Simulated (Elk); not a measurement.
Write the native input for Elk 11.2.3 (patched build) that does the following.

```yaml
Task: single point
Functional: PBE
Potentials_or_basis: APW+lo
rgkmax: 8
k_mesh: 7 × 7 × 1
Occupations: fermi-dirac, width 0.05 eV
Spin: no spin polarisation
tasks: "[0, 33, 43, 53]"
Muffin-tin_radii: Ag 2.4, Au 2.58 bohr
gmaxvr: 14
lmaxapw: 9
lmaxo: 8
nrmtscf: 1.5
nempty: 8
epspot: 1e-06
epsengy: 1e-05
maxscl: 120
tforce: yes
tshift: no
```

Slab: Ag3Au2, a slab with vacuum.

```xyz
5
Lattice="2.9152 0.0000 0.0000 -1.4576 2.5246 0.0000 0.0000 0.0000 24.4613" Properties=species:S:1:pos:R:3 pbc="T T T"
Ag    1.4576    0.8415    7.5000
Au    0.0000    0.0000    9.8653
Ag    0.0000    1.6831   12.2306
Au    1.4576    0.8415   14.5960
Ag    0.0000    0.0000   16.9613
```

The cell isn't the ideal one: the (0 0 1) slab of AgAu, cut from the database cell, not relaxed.

The input as run:

elk.in

```
tasks
  0
  33
  43
  53

xctype
  20

rgkmax
  8.0

gmaxvr
  14.0

lmaxapw
  9

lmaxo
  8

nrmtscf
  1.5

nempty
  8

epspot
  1e-06

epsengy
  1e-05

maxscl
  120

stype
  3

swidth
  0.001837466

tforce
  .true.

plot3d
  0 0 0
  1 0 0
  0 1 0
  0 0 1
  11 11 88

tshift
  .false.

sppath
  './'

avec
  5.50888374277 0.00000000000 0.00000000000
  -2.75444187141 4.77083326775 0.00000000000
  0.00000000000 0.00000000000 46.22512393317

atoms
  2
  'Ag.in'
  3
  0.6666666667 0.3333333333 0.3066069862   0.000 0.000 0.000
  0.3333333334 0.6666666667 0.5000000000   0.000 0.000 0.000
  0.0000000000 0.0000000000 0.6933930138   0.000 0.000 0.000
  'Au.in'
  2
  0.0000000000 0.0000000000 0.4033034931   0.000 0.000 0.000
  0.6666666667 0.3333333333 0.5966965069   0.000 0.000 0.000

ngridk
  7 7 1
```

Ag.in

```
 'Ag'                                       : spsymb
 'silver'                                   : spname
  -47.0000                                  : spzn
   196631.6998                              : spmass
  0.291730E-06    2.4000    45.2731    600    : rminsp, rmt, rmaxsp, nrmt
  15                                        : nstsp
   1   0   1   2.00000  T                   : nsp, lsp, ksp, occsp, spcore
   2   0   1   2.00000  T
   2   1   1   2.00000  T
   2   1   2   4.00000  T
   3   0   1   2.00000  T
   3   1   1   2.00000  T
   3   1   2   4.00000  T
   3   2   2   4.00000  T
   3   2   3   6.00000  T
   4   0   1   2.00000  F
   4   1   1   2.00000  F
   4   1   2   4.00000  F
   4   2   2   4.00000  F
   4   2   3   6.00000  F
   5   0   1   1.00000  F
   1                                        : apword
    0.1500   0  F                           : apwe0, apwdm, apwve
   0                                        : nlx
   6                                        : nlorb
   0   2                                    : lorbl, lorbord
    0.1500   0  F                           : lorbe0, lorbdm, lorbve
    0.1500   1  F
   1   2                                    : lorbl, lorbord
    0.1500   0  F                           : lorbe0, lorbdm, lorbve
    0.1500   1  F
   2   2                                    : lorbl, lorbord
    0.1500   0  F                           : lorbe0, lorbdm, lorbve
    0.1500   1  F
   0   2                                    : lorbl, lorbord
    0.1500   0  F                           : lorbe0, lorbdm, lorbve
   -3.4920   0  T
   1   2                                    : lorbl, lorbord
    0.1500   0  F                           : lorbe0, lorbdm, lorbve
   -2.0961   0  T
   2   2                                    : lorbl, lorbord
    0.1500   0  F                           : lorbe0, lorbdm, lorbve
   -0.2735   0  T
```

Au.in

```
 'Au'                                       : spsymb
 'gold'                                     : spname
  -79.0000                                  : spzn
   359048.0562                              : spmass
  0.225018E-06    2.5800    44.0868    700    : rminsp, rmt, rmaxsp, nrmt
  22                                        : nstsp
   1   0   1   2.00000  T                   : nsp, lsp, ksp, occsp, spcore
   2   0   1   2.00000  T
   2   1   1   2.00000  T
   2   1   2   4.00000  T
   3   0   1   2.00000  T
   3   1   1   2.00000  T
   3   1   2   4.00000  T
   3   2   2   4.00000  T
   3   2   3   6.00000  T
   4   0   1   2.00000  T
   4   1   1   2.00000  T
   4   1   2   4.00000  T
   4   2   2   4.00000  T
   4   2   3   6.00000  T
   4   3   3   6.00000  F
   4   3   4   8.00000  F
   5   0   1   2.00000  T
   5   1   1   2.00000  F
   5   1   2   4.00000  F
   5   2   2   4.00000  F
   5   2   3   6.00000  F
   6   0   1   1.00000  F
   1                                        : apword
    0.1500   0  F                           : apwe0, apwdm, apwve
   0                                        : nlx
   7                                        : nlorb
   0   2                                    : lorbl, lorbord
    0.1500   0  F                           : lorbe0, lorbdm, lorbve
    0.1500   1  F
   1   2                                    : lorbl, lorbord
    0.1500   0  F                           : lorbe0, lorbdm, lorbve
    0.1500   1  F
   2   2                                    : lorbl, lorbord
    0.1500   0  F                           : lorbe0, lorbdm, lorbve
    0.1500   1  F
   3   2                                    : lorbl, lorbord
    0.1500   0  F                           : lorbe0, lorbdm, lorbve
    0.1500   1  F
   3   2                                    : lorbl, lorbord
    0.1500   0  F                           : lorbe0, lorbdm, lorbve
   -2.9275   0  T
   1   2                                    : lorbl, lorbord
    0.1500   0  F                           : lorbe0, lorbdm, lorbve
   -2.0422   0  T
   2   2                                    : lorbl, lorbord
    0.1500   0  F                           : lorbe0, lorbdm, lorbve
   -0.2406   0  T
```

Potentials or basis: APW+lo.

The run is started by

```bash
$ OMP_NUM_THREADS=8 elk
```

It gave:

The largest force is 0.185 eV/Å. The band gap on the k mesh is none (metal or under the smearing width), the work function is 4.65 eV and the density of states at the Fermi level is 2.50 states/eV per cell.

Caveat: levels beside a vacuum are less certain in this program; with lmaxo under 10 this program's forces and energies of distorted or low-symmetry cells aren't converged; forces at this basis size can be off by some per cent; some core charge leaks from the spheres.

Wall time 42 s on 8 threads of Arm Neoverse V2, on a shared host, peak memory 0.68 GiB.
